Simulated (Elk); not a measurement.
# MnSe (F-43m) in Elk: bands dos with TB-mBJ

Aim: the bands dos of MnSe with TB-mBJ.

Program: Elk 11.2.3 (patched build). These are calculated values, not measurements. Logs are shortened: lines on timing, memory, paths and dates and some standing lists are left out, and cuts for length are marked.

## 1. The structure

Symmetry: F-43m, No. 216, cubic system. The conventional cell has a = 5.820 Å, b = 5.820 Å, c = 5.820 Å, α = 90.00°, β = 90.00°, γ = 90.00°. Se (site symmetry -43m) has 4 Mn at 2.52 Å as nearest neighbours. Mn (site symmetry -43m) is surrounded by 4 Se at 2.52 Å.

## 2. Bands dos, TB-mBJ, collinear spin, ferromagnetic start

Contents of elk.in:

```
tasks
  0
  21
  10

xctype
  100 208 12

rgkmax
  8.0

gmaxvr
  14.0

lmaxapw
  9

lmaxo
  8

nrmtscf
  1.5

nempty
  12

epsengy
  1e-05

maxscl
  120

stype
  3

swidth
  0.001837466

spinpol
  .true.

reducebf
  0.5

mixtype
  1

beta0
  0.15

metagga
  .true.

wplot
  200 100 1
  -0.6 0.5

plot1d
  10 80
  0.0 0.0 0.0
  0.5 0.0 0.5
  0.5 0.25 0.75
  0.375 0.375 0.75
  0.0 0.0 0.0
  0.5 0.5 0.5
  0.625 0.25 0.625
  0.5 0.25 0.75
  0.5 0.5 0.5
  0.375 0.375 0.75

sppath
  './'

avec
  0.00000000000 5.49910302266 5.49910302266
  5.49910302266 0.00000000000 5.49910302266
  5.49910302266 5.49910302266 0.00000000000

atoms
  2
  'Se.in'
  1
  0.7500000000 0.7500000000 0.7500000000   0.000 0.000 0.000
  'Mn.in'
  1
  0.0000000000 0.0000000000 0.0000000000   0.000 0.000 4.000

ngridk
  8 8 8
```

Contents of Se.in:

```
 'Se'                                       : spsymb
 'selenium'                                 : spname
  -34.0000                                  : spzn
   143935.2749                              : spmass
  0.342997E-06    2.2700    37.1314    500    : rminsp, rmt, rmaxsp, nrmt
  12                                        : nstsp
   1   0   1   2.00000  T                   : nsp, lsp, ksp, occsp, spcore
   2   0   1   2.00000  T
   2   1   1   2.00000  T
   2   1   2   4.00000  T
   3   0   1   2.00000  T
   3   1   1   2.00000  T
   3   1   2   4.00000  T
   3   2   2   4.00000  F
   3   2   3   6.00000  F
   4   0   1   2.00000  F
   4   1   1   2.00000  F
   4   1   2   2.00000  F
   1                                        : apword
    0.1500   0  F                           : apwe0, apwdm, apwve
   0                                        : nlx
   5                                        : nlorb
   0   2                                    : lorbl, lorbord
    0.1500   0  F                           : lorbe0, lorbdm, lorbve
    0.1500   1  F
   1   2                                    : lorbl, lorbord
    0.1500   0  F                           : lorbe0, lorbdm, lorbve
    0.1500   1  F
   2   2                                    : lorbl, lorbord
    0.1500   0  F                           : lorbe0, lorbdm, lorbve
    0.1500   1  F
   2   2                                    : lorbl, lorbord
    0.1500   0  F                           : lorbe0, lorbdm, lorbve
   -1.9444   0  T
   0   2                                    : lorbl, lorbord
    0.1500   0  F                           : lorbe0, lorbdm, lorbve
   -0.6402   0  T
```

Contents of Mn.in:

```
 'Mn'                                       : spsymb
 'manganese'                                : spname
  -25.0000                                  : spzn
   100145.9370                              : spmass
  0.400000E-06    2.2700    42.5036    500    : rminsp, rmt, rmaxsp, nrmt
  10                                        : nstsp
   1   0   1   2.00000  T                   : nsp, lsp, ksp, occsp, spcore
   2   0   1   2.00000  T
   2   1   1   2.00000  T
   2   1   2   4.00000  T
   3   0   1   2.00000  F
   3   1   1   2.00000  F
   3   1   2   4.00000  F
   3   2   2   3.00000  F
   3   2   3   2.00000  F
   4   0   1   2.00000  F
   1                                        : apword
    0.1500   0  F                           : apwe0, apwdm, apwve
   0                                        : nlx
   6                                        : nlorb
   0   2                                    : lorbl, lorbord
    0.1500   0  F                           : lorbe0, lorbdm, lorbve
    0.1500   1  F
   1   2                                    : lorbl, lorbord
    0.1500   0  F                           : lorbe0, lorbdm, lorbve
    0.1500   1  F
   2   2                                    : lorbl, lorbord
    0.1500   0  F                           : lorbe0, lorbdm, lorbve
    0.1500   1  F
   0   2                                    : lorbl, lorbord
    0.1500   0  F                           : lorbe0, lorbdm, lorbve
   -3.1372   0  T
   1   2                                    : lorbl, lorbord
    0.1500   0  F                           : lorbe0, lorbdm, lorbve
   -1.9857   0  T
   2   2                                    : lorbl, lorbord
    0.1500   0  F                           : lorbe0, lorbdm, lorbve
   -0.2553   0  T
```

Potentials or basis: APW+lo.

Started as:

```console
OMP_NUM_THREADS=4 elk
```

INFO.OUT:

```text
┌─────────────────────────┐
│ Elk code version 11.2.3 │
└─────────────────────────┘

All units are atomic (Hartree, Bohr, etc.)

┌─────────────────────────────────────────────────┐
│ Ground-state run starting from atomic densities │
└─────────────────────────────────────────────────┘

Lattice vectors :
   0.000000000       5.499103023       5.499103023
   5.499103023       0.000000000       5.499103023
   5.499103023       5.499103023       0.000000000

Reciprocal lattice vectors :
 -0.5712918344      0.5712918344      0.5712918344
  0.5712918344     -0.5712918344      0.5712918344
  0.5712918344      0.5712918344     -0.5712918344

Unit cell volume      :    332.5872252
Brillouin zone volume :   0.7458200276

Muffin-tin inner radius fraction :   0.1000000000E-01

Nuclei treated as point charges

Species : 1 (Se)
 parameters loaded from : Se.in
 name : selenium
 nuclear charge    :   -34.00000000
 electronic charge :    34.00000000
 atomic mass :    143935.2749
 muffin-tin radius :    2.270000000
 number of radial points in muffin-tin :   1497
 inner part over the whole radius :   0.9993776517E-02
 number on inner part of muffin-tin    :    984
 approximate nuclear radius :   0.7785908700E-04
 number of mesh points to nuclear radius :    352
 atomic positions (lattice), magnetic fields (Cartesian) :
  1 :   0.00000000  0.00000000  0.00000000    0.00000000  0.00000000  0.00000000

Species : 2 (Mn)
 parameters loaded from : Mn.in
 name : manganese
 nuclear charge    :   -25.00000000
 electronic charge :    25.00000000
 atomic mass :    100145.9370
 muffin-tin radius :    2.270000000
 number of radial points in muffin-tin :   1497
 inner part over the whole radius :   0.9993776517E-02
 number on inner part of muffin-tin    :    984
 approximate nuclear radius :   0.7074591925E-04
 number of mesh points to nuclear radius :    341
 atomic positions (lattice), magnetic fields (Cartesian) :
  1 :   0.25000000  0.25000000  0.25000000    0.00000000  0.00000000  4.00000000

Total number of atoms per unit cell :    2
Total muffin-tin volume :    97.99325339
 ratio of muffin-tin to unit cell volume :   0.2946392584

Spin treatment :
 spin-polarised
 global magnetic field (Cartesian) :    0.000000000       0.000000000       0.000000000
 collinear magnetisation in z-direction

Number of Bravais lattice symmetries :   48
Number of crystal symmetries         :   24
Crystal has no inversion symmetry
Complex Hermitian eigensolver will be used

k-point grid :      8     8     8
k-point offset :    0.000000000       0.000000000       0.000000000
k-point set is reduced with full crystal symmetry group
Total number of k-points :       43

Muffin-tin radius times maximum |G+k| :    8.000000000
 using average radius
Maximum |G+k| for APW functions       :    3.524229075
Maximum (1/2)|G+k|²                   :    6.210095286
Maximum |G| for potential and density :    16.00000000
Constant for pseudocharge density :    9
 order of it for each species :   16  16
 order of it for pair densities of each species (exact exchange by exxq0 0: 18) :   13  13
Radial integration step length :    1

G-vector grid sizes :     40    40    40
Number of G-vectors :    23049

Maximum angular momentum used for
 APW functions            :    9
 outer part of muffin-tin :    8
 inner part of muffin-tin :    2

Total nuclear charge    :   -59.00000000
Total core charge       :    28.00000000
Total valence charge    :    31.00000000
Total excess charge     :    0.000000000
Total electronic charge :    59.00000000

Effective Wigner radius, rₛ :    1.104048912

Number of empty states         :     24
Total number of valence states :     80
Total number of core states    :     28

Third-order local-orbitals added for an l without core states : T
Total number of local-orbitals :     43

Using Libxc version 7.0.0
Exchange-correlation functional :    100   208    12
 mgga_x_tb09; lda_c_pw
 gradient requirement :    6
 meta-GGA
 potential-only functional

Smearing type :    3
 Fermi-Dirac
Smearing width :   0.1837466000E-02
Effective electronic temperature (K) :    580.2258717

Mixing type :    1
 Adaptive linear mixing

Kohn-Sham potential initialised from atomic data

┌──────────────────────────────┐
│ Self-consistent loop started │
└──────────────────────────────┘

┌─────────────────┐
│ Loop number : 1 │
└─────────────────┘

Energies :
 Fermi                       :    -0.60404589471350
 sum of occupied eigenvalues :     -2257.2892047355
 electron kinetic            :      3759.8508631218
 core electron kinetic       :      3353.5435893585
 Coulomb                     :     -7286.6505386301
 Coulomb potential           :     -5561.5747883487
 nuclear-nuclear             :     -433.20385451361
 electron-nuclear            :     -8153.5811861036
 Madelung                    :     -4505.8631444558
 xc potential                :     -455.54385712029
 xc effective B-field        :    -0.14922212877266E-01
 external B-field            :      0.0000000000000
 exchange                    :      0.0000000000000
 correlation                 :      0.0000000000000
 electron entropic           :    -0.94727925252736E-03
 total energy                :     -3526.8006227876
 (external B-field energy excluded from total)
[... 23 lines left out ...]
Moments :
 interstitial                :  -0.1046259347
 muffin-tins
  species : 1 (Se)
   atom 1                    :  -0.3466694818
  species : 2 (Mn)
   atom 1                    :  -0.1043782792
 total in muffin-tins        :  -0.4510477610
 total moment                :  -0.5556736957

Tran-Blaha '09 constant c :    1.569703313

┌─────────────────┐
│ Loop number : 2 │
└─────────────────┘

Energies :
 Fermi                       :     0.14075248091969
 sum of occupied eigenvalues :     -2156.7163189206
 electron kinetic            :      3666.3995127452
 core electron kinetic       :      3351.6085344037
 Coulomb                     :     -7155.0319352768
 Coulomb potential           :     -5600.5315318272
 nuclear-nuclear             :     -433.20385451361
 electron-nuclear            :     -7851.0171111581
 Madelung                    :     -4354.7661693632
 xc potential                :     -222.54772120443
 xc effective B-field        :    -0.14927968823986E-01
 external B-field            :      0.0000000000000
 exchange                    :      0.0000000000000
 correlation                 :      0.0000000000000
 electron entropic           :    -0.70615243830986E-03
 total energy                :     -3488.6331286840
 (external B-field energy excluded from total)
[... 23 lines left out ...]
Moments :
 interstitial                :  -0.6239293043
 muffin-tins
  species : 1 (Se)
   atom 1                    :  -0.1782942161
  species : 2 (Mn)
   atom 1                    :  -0.6580657893
 total in muffin-tins        :  -0.8363600055
 total moment                :   -1.460289310

Tran-Blaha '09 constant c :    1.036185278

RMS change in Kohn-Sham potential (target) :    39.15269060     (   1000000.000    )
Absolute change in total energy (target)   :    38.16749410     (  0.1000000000E-05)

[... 25 loops left out; their totals and residuals stand in TOTENERGY.OUT and RMSDVS.OUT ...]

┌──────────────────┐
│ Loop number : 28 │
└──────────────────┘

Energies :
 Fermi                       :     0.19640472913770
 sum of occupied eigenvalues :     -2090.0555461474
 electron kinetic            :      3666.6322846952
 core electron kinetic       :      3342.2512204789
 Coulomb                     :     -7114.8035777237
 Coulomb potential           :     -5566.3686112838
 nuclear-nuclear             :     -433.20385451361
 electron-nuclear            :     -7805.5100104868
 Madelung                    :     -4331.6192720818
 xc potential                :     -189.87465826629
 xc effective B-field        :    -0.44456129082779
 external B-field            :      0.0000000000000
 exchange                    :      0.0000000000000
 correlation                 :      0.0000000000000
 electron entropic           :    -0.17937468266506E-05
 total energy                :     -3448.1712948222
 (external B-field energy excluded from total)
[... 23 lines left out ...]
Moments :
 interstitial                :  -0.4503589274
 muffin-tins
  species : 1 (Se)
   atom 1                    :  -0.1293397947
  species : 2 (Mn)
   atom 1                    :   -4.420161657
 total in muffin-tins        :   -4.549501451
 total moment                :   -4.999860379

Tran-Blaha '09 constant c :    1.254902817

RMS change in Kohn-Sham potential (target) :   0.1573109632E-01 (   1000000.000    )
Absolute change in total energy (target)   :   0.3402924449E-06 (  0.1000000000E-05)

Convergence targets achieved

┌──────────────────┐
│ Loop number : 29 │
└──────────────────┘

Energies :
 Fermi                       :     0.19640473023290
 sum of occupied eigenvalues :     -2090.0555462344
 electron kinetic            :      3666.6322847385
 core electron kinetic       :      3342.2512204402
 Coulomb                     :     -7114.8035778837
 Coulomb potential           :     -5566.3686111700
 nuclear-nuclear             :     -433.20385451361
 electron-nuclear            :     -7805.5100109241
 Madelung                    :     -4331.6192722987
 xc potential                :     -189.87465851038
 xc effective B-field        :    -0.44456129187122
 external B-field            :      0.0000000000000
 exchange                    :      0.0000000000000
 correlation                 :      0.0000000000000
 electron entropic           :    -0.17937493603633E-05
 total energy                :     -3448.1712949390
 (external B-field energy excluded from total)
[... 23 lines left out ...]
Moments :
 interstitial                :  -0.4503589297
 muffin-tins
  species : 1 (Se)
   atom 1                    :  -0.1293397937
  species : 2 (Mn)
   atom 1                    :   -4.420161655
 total in muffin-tins        :   -4.549501449
 total moment                :   -4.999860379

Tran-Blaha '09 constant c :    1.254902818

┌──────────────────────────────┐
│ Self-consistent loop stopped │
└──────────────────────────────┘

Warning : core states of species 1 leak from the muffin-tin :   0.1268038301E-03

Wrote STATE.OUT
```

Run time: 23 min. Hardware: 4 threads of Intel Xeon at 2.50GHz (Skylake/Cascade Lake), shared host; peak memory 0.93 GiB.

Results:

* Band gap on the k mesh: 0.60 eV, indirect (least direct gap 1.39 eV)
* Band gap along the path: 0.60 eV, indirect (least direct gap 1.39 eV)
* Net moment: -5.00 μB per cell
* Site moments: Se -0.13; Mn -4.42 μB

Levels at the corners of the path, in eV from the valence-band top:
Spin up:
| point | band 9 | band 10 | band 11 | band 12 | band 13 | band 14 | band 15 | band 16 | band 17 | band 18 |
| --- | --- | --- | --- | --- | --- | --- | --- | --- | --- | --- |
| Γ | -46.30 | -13.68 | -3.16 | -3.16 | -3.16 | 1.39 | 1.39 | 2.78 | 3.32 | 3.32 |
| X | -46.31 | -12.95 | -4.88 | -3.32 | -3.32 | 0.65 | 1.35 | 1.67 | 1.67 | 1.78 |
| W | -46.31 | -12.95 | -4.25 | -4.15 | -3.42 | 0.60 | 0.99 | 1.70 | 1.79 | 2.37 |
| K | -46.30 | -12.97 | -4.54 | -3.94 | -3.24 | 0.64 | 1.33 | 1.39 | 2.00 | 2.17 |
| Γ | -46.30 | -13.68 | -3.16 | -3.16 | -3.16 | 1.39 | 1.39 | 2.78 | 3.32 | 3.32 |
| L | -46.30 | -13.13 | -4.96 | -3.13 | -3.13 | 1.28 | 1.45 | 1.45 | 2.44 | 2.44 |
| U | -46.31 | -12.97 | -4.54 | -3.94 | -3.24 | 0.64 | 1.33 | 1.39 | 2.00 | 2.17 |
| W | -46.31 | -12.95 | -4.25 | -4.15 | -3.42 | 0.60 | 0.99 | 1.70 | 1.79 | 2.37 |
| L | -46.30 | -13.13 | -4.96 | -3.13 | -3.13 | 1.28 | 1.45 | 1.45 | 2.44 | 2.44 |
| K | -46.30 | -12.97 | -4.54 | -3.94 | -3.24 | 0.64 | 1.33 | 1.39 | 2.00 | 2.17 |
Spin down:
| point | band 15 | band 16 | band 17 | band 18 | band 19 | band 20 | band 21 | band 22 |
| --- | --- | --- | --- | --- | --- | --- | --- | --- |
| Γ | -3.49 | 0.00 | 0.00 | 0.00 | 1.88 | 6.18 | 6.18 | 6.18 |
| X | -3.35 | -2.92 | -2.27 | -2.27 | 3.07 | 4.45 | 10.19 | 11.38 |
| W | -3.20 | -3.03 | -2.91 | -2.06 | 5.00 | 6.37 | 6.95 | 7.41 |
| K | -3.43 | -3.11 | -2.50 | -1.80 | 3.91 | 5.85 | 8.61 | 8.81 |
| Γ | -3.49 | 0.00 | 0.00 | 0.00 | 1.88 | 6.18 | 6.18 | 6.18 |
| L | -3.42 | -3.25 | -0.91 | -0.90 | 3.46 | 6.40 | 6.40 | 7.79 |
| U | -3.43 | -3.11 | -2.50 | -1.80 | 3.91 | 5.85 | 8.61 | 8.81 |
| W | -3.20 | -3.03 | -2.91 | -2.06 | 5.00 | 6.37 | 6.95 | 7.41 |
| L | -3.42 | -3.25 | -0.91 | -0.90 | 3.46 | 6.40 | 6.40 | 7.79 |
| K | -3.43 | -3.11 | -2.50 | -1.80 | 3.91 | 5.85 | 8.61 | 8.81 |

States per cell in windows of 0.5 eV (zero at the valence-band top; states under -8 eV left out):
```
from (eV)    up  down  Mn2_d_down  Mn2_d_up  Se1_p_down  Se1_p_up  Se1_d_up  Mn2_s_down
     -8.0  0.00  0.00        0.00      0.00        0.00      0.00      0.00        0.00
     -7.5  0.00  0.00        0.00      0.00        0.00      0.00      0.00        0.00
     -7.0  0.00  0.00        0.00      0.00        0.00      0.00      0.00        0.00
     -6.5  0.00  0.00        0.00      0.00        0.00      0.00      0.00        0.00
     -6.0  0.00  0.00        0.00      0.00        0.00      0.00      0.00        0.00
     -5.5  0.01  0.87        0.21      0.00        0.26      0.00      0.00        0.04
     -5.0  0.55  1.41        0.68      0.01        0.34      0.22      0.00        0.02
     -4.5  0.40  0.72        0.36      0.02        0.17      0.17      0.00        0.01
     -4.0  0.72  1.05        0.94      0.06        0.01      0.33      0.00        0.00
     -3.5  1.30  1.27        1.12      0.17        0.02      0.63      0.00        0.01
     -3.0  0.02  0.45        0.33      0.00        0.04      0.01      0.00        0.01
     -2.5  0.00  0.64        0.33      0.00        0.13      0.00      0.00        0.01
     -2.0  0.00  0.57        0.25      0.00        0.15      0.00      0.00        0.00
     -1.5  0.00  0.53        0.21      0.00        0.17      0.00      0.00        0.00
     -1.0  0.00  0.41        0.15      0.00        0.15      0.00      0.00        0.00
     -0.5  0.00  0.08        0.03      0.00        0.03      0.00      0.00        0.00
      0.0  0.00  0.00        0.00      0.00        0.00      0.00      0.00        0.00
      0.5  0.73  0.00        0.00      0.51        0.00      0.00      0.02        0.00
      1.0  1.34  0.00        0.00      1.05        0.00      0.01      0.03        0.00
      1.5  1.05  0.00        0.00      0.86        0.00      0.01      0.01        0.00
      2.0  1.34  0.00        0.00      1.07        0.00      0.06      0.01        0.00
      2.5  0.46  0.02        0.00      0.35        0.00      0.04      0.00        0.00
      3.0  0.09  0.05        0.00      0.06        0.00      0.01      0.00        0.00
      3.5  0.03  0.31        0.01      0.00        0.02      0.00      0.00        0.02
      4.0  0.06  0.37        0.02      0.00        0.02      0.01      0.00        0.03
      4.5  0.21  0.28        0.02      0.03        0.02      0.01      0.01        0.03
      5.0  0.45  0.29        0.01      0.07        0.03      0.02      0.02        0.04
      5.5  0.24  0.54        0.02      0.04        0.06      0.01      0.01        0.05
      6.0  0.18  0.17        0.01      0.03        0.02      0.01      0.02        0.01
      6.5  0.74  0.61        0.02      0.09        0.04      0.07      0.07        0.01
      7.0  0.35  0.38        0.01      0.03        0.03      0.02      0.04        0.01
      7.5  0.50  0.30        0.01      0.04        0.04      0.04      0.06        0.01
```

Caveat: no other magnetic states were tried; this is a model potential without an energy functional, so only levels have meaning; the moments came out against the seed fields; their overall sign has no meaning; a cell with one magnetic atom can't hold antiferromagnetic order, which such compounds often take; some core charge leaks from the spheres.
